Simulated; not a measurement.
**YS: properties at the relaxed cell**

An exercise on one series of results from a longer session: the logs are not shown, and one member is left open.

Program: an electronic-structure code. Level of theory: DFT PBEsol, scalar-relativistic, plane waves, PAW. These are calculated values, not measurements.

1 further run of the same task is left out (set aside as unsound or not needed).

**The structure to begin with**

Symmetry: Fm-3m, No. 225, cubic system. Conventional cell: a = 5.460 Å, b = 5.460 Å, c = 5.460 Å, α = 90.00°, β = 90.00°, γ = 90.00°. Around Y (site symmetry m-3m) lie 6 S at 2.73 Å. S (site symmetry m-3m) has 6 Y at 2.73 Å in its first shell of neighbours.

Structure file:

```
CELL_PARAMETERS angstrom
0.00000 2.73018 2.73018
2.73018 0.00000 2.73018
2.73018 2.73018 0.00000
ATOMIC_POSITIONS crystal
Y 0.50000 0.50000 0.50000
S 0.00000 0.00000 0.00000
```

This cell was relaxed beforehand with the same method: volume 20.35 Å³/atom, gap on the mesh none (metal).

The first run:

Input file input.yaml:

```yaml
crystal:
  lattice:
    - [0.0, 2.7301793051, 2.7301793051]
    - [2.7301793051, 0.0, 2.7301793051]
    - [2.7301793051, 2.7301793051, 0.0]
  atoms:
    - { symbol: "Y", position: [0.5, 0.5, 0.5] }
    - { symbol: S, position: [0.0, 0.0, 0.0] }
basis:
  ecutwfc: 420
kpoints:
  mp_grid: { grid: [14, 14, 14] }
  band_path:
    path:
      - [[0.0, 0.0, 0.0], [0.5, 0.0, 0.5], [0.625, 0.25, 0.625]]
      - [[0.375, 0.375, 0.75], [0.0, 0.0, 0.0], [0.5, 0.5, 0.5], [0.5, 0.25, 0.75], [0.5, 0.0, 0.5]]
    npoints: 14
hamiltonian:
  xc: pbesol
scf:
  occupations: { method: gaussian, width: 0.1 }
  n_extra_bands: 6
output:
  forces: true
  stress: true
  eigenvalues: true
  populations: true
  dos: { projected: true, de: 0.02, nscf_kmesh: { grid: [21, 21, 21] } }
  bader: true
  write_density: true
  write_potential: true
  elf: true
  volumetric_format: npy
```

On the command line:

```sh
dft run input.yaml --threads 1 --pin off --max-ram 2560MiB --backend cpu --events-out ev --progress --plain --runs-dir out
```

Steps of the session up to this table: Electronic structure at the relaxed geometry; Back to the database's cell; Point at V/V0 = 0.97; Point at V/V0 = 1.03; The cell scaled to 0.94 of its volume; Volume × 1.06; Volume × 0.91; Volume × 1.10; The cell scaled to 0.88 of its volume.

One table of the session follows, with a row left open; its other results are not shown here.

It belongs to the step «Fit of the equation of state». 

| volume (Å³/atom) | energy above the lowest point (meV/atom) | pressure (GPa) |
| --- | --- | --- |
| 17.908 | 117.7 | 17.36 |
| 18.519 | 62.2 | 11.91 |
| 19.129 | 26.0 | 7.27 |
| 19.740 | 6.0 | 3.32 |
| 20.350 | 0.0 | -0.04 |
| 20.961 | ? | ? |
| 21.571 | 21.7 | -5.34 |
| 22.385 | 55.9 | -8.03 |

Q: Estimate the row for volume (Å³/atom) = 20.961 from the others.

Worked estimate for «energy above the lowest point (meV/atom)». A straight line through the neighbours (20.350, 0.0) and (21.571, 21.7) gives 0.0 + (21.7 − 0.0) × (20.961 − 20.350) / (21.571 − 20.350) = 10.9; a parabola fitted to 4 rows on both sides gives 6.0.

**Answer.** energy above the lowest point (meV/atom): 5.8; pressure (GPa): -2.90. In «energy above the lowest point (meV/atom)» the line misses by +5.1 and the parabola by +0.2.

To keep in mind: Spin polarisation is off in the runs that give these values; a magnetic solution could lie lower.

Cost: 9 of the runs behind this (PBEsol single point; inputs of 2 atoms) needed 3 to 20 s of wall time each (median 3.6 s), on one thread of Arm Neoverse V1. The hosts were shared with other jobs. The program was a development build.
